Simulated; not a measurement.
## CrB2: single point with PBEsol+U

Crystal: CrB2.

```xyz
3
Lattice="2.9700 0.0000 0.0000 -1.4850 2.5721 0.0000 0.0000 0.0000 3.0700" Properties=species:S:1:pos:R:3 pbc="T T T"
Cr    0.0000    0.0000    0.0000
B     1.4850    0.8574    1.5350
B     0.0000    1.7147    1.5350
```

```
Program             : unnamed code
Task                : single point
Functional          : PBEsol
Potentials or basis : all-electron LAPW, scalar-relativistic
Cutoff              : 295 eV (chosen from the basis error)
Basis error allowed : 0.002 eV/atom
k mesh              : 8 × 8 × 7
Occupations         : fermi-dirac, width 0.05 eV
Spin                : collinear spin, ferromagnetic start
Starting moments    : [3.0, 0.0, 0.0] μB
Hubbard terms       : Cr d U = 6 eV
```

The pressure is 23.7 GPa, the band gap on the k mesh is none (metal or under the smearing width) and the net moment is 2.92 μB per cell. The absolute moment is 3.65 μB per cell and the site moments are Cr +3.17; B -0.14 μB.

Stress tensor (GPa, compression positive):
```
20.05  0.00  0.00
 0.00 20.05  0.00
 0.00  0.00 30.89
```

Levels at points of the mesh, in eV from the Fermi level:
Spin up:
| k point | band 9 | band 10 | band 11 | band 12 | band 13 | band 14 | band 15 | band 16 | band 17 | band 18 |
| --- | --- | --- | --- | --- | --- | --- | --- | --- | --- | --- |
| (0.00, 0.00, 0.00) | -5.64 | -5.64 | -2.57 | -1.74 | -1.74 | 1.44 | 1.44 | 5.33 | 5.33 | 7.48 |
| (0.00, -0.50, 0.00) | -6.67 | -4.86 | -3.78 | -2.83 | -2.10 | -1.97 | 3.64 | 5.49 | 7.16 | 7.31 |
Spin down:
```
            k point  band 8  band 9  band 10  band 11  band 12  band 13
 (0.00, 0.00, 0.00)   -2.73   -2.28    -2.28     0.58     3.61     3.61
(0.00, -0.50, 0.00)   -9.91   -3.95    -2.22    -0.11     3.12     3.39
```

Wall time 110 s on 4 threads of AMD EPYC (Zen 3), with other jobs on the host, peak memory 0.61 GiB.

Caveat: the k mesh is thin for a metal, which can move the energy by tens of meV per atom; the magnetic state may not be the lowest; U is the effective U less J, on atomic orbitals that reach past the spheres; a cell with one magnetic atom can't hold antiferromagnetic order, which such compounds often take; the U is typed as a test and isn't derived for this compound. The state reached can hang on the start; a lower one may exist.
